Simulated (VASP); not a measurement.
A run of VASP 6.6.1 is set up as follows.

File INCAR:

```
PREC = Accurate ; ENCUT = 520
EDIFF = 1E-7 ; ISMEAR = -1
SIGMA = 0.05 ; LREAL = F
LASPH = T ; NELM = 80
ALGO = Normal ; ISIF = 2
LWAVE = F ; LCHARG = F
GGA = PS ; NBANDS = 19
```

KPOINTS

```
regular mesh
0
Gamma
  8 8 4
```

The input POSCAR:

```
TiTeSe
1.0
    3.6851279116      0.0000000000      0.0000000000
   -1.8425639558      3.1914143876      0.0000000000
    0.0000000000      0.0000000000      6.6347506049
Te Se Ti
1 1 1
Direct
    0.6746160000      0.3390680000      0.2481170000
    0.3235680000      0.6433960000      0.7625620000
    0.0171590000     -0.0004540000      0.9824150000
```

Potentials or basis: VASP PAW PBE potentials, release 64 (Te, Se, Ti_sv).

Command:

```sh
$ cat potpaw_PBE.64/Te/POTCAR potpaw_PBE.64/Se/POTCAR potpaw_PBE.64/Ti_sv/POTCAR > POTCAR
$ mpirun -np 1 vasp_std > vasp.out
```

(1) Predict the largest force.

(2) Estimate the band gap on the k mesh.

Answers

(1) 0.772 eV/Å.

(2) none (metal or under the smearing width).

Caveat: the PAW data sets were made with another functional, which shifts forces and pressure a little.

Run time: the PBEsol single point behind this (3 atoms in its input) took 4.3 min of wall time on one MPI rank of Intel Xeon Platinum 8488C (Sapphire Rapids). The host was shared with other jobs.
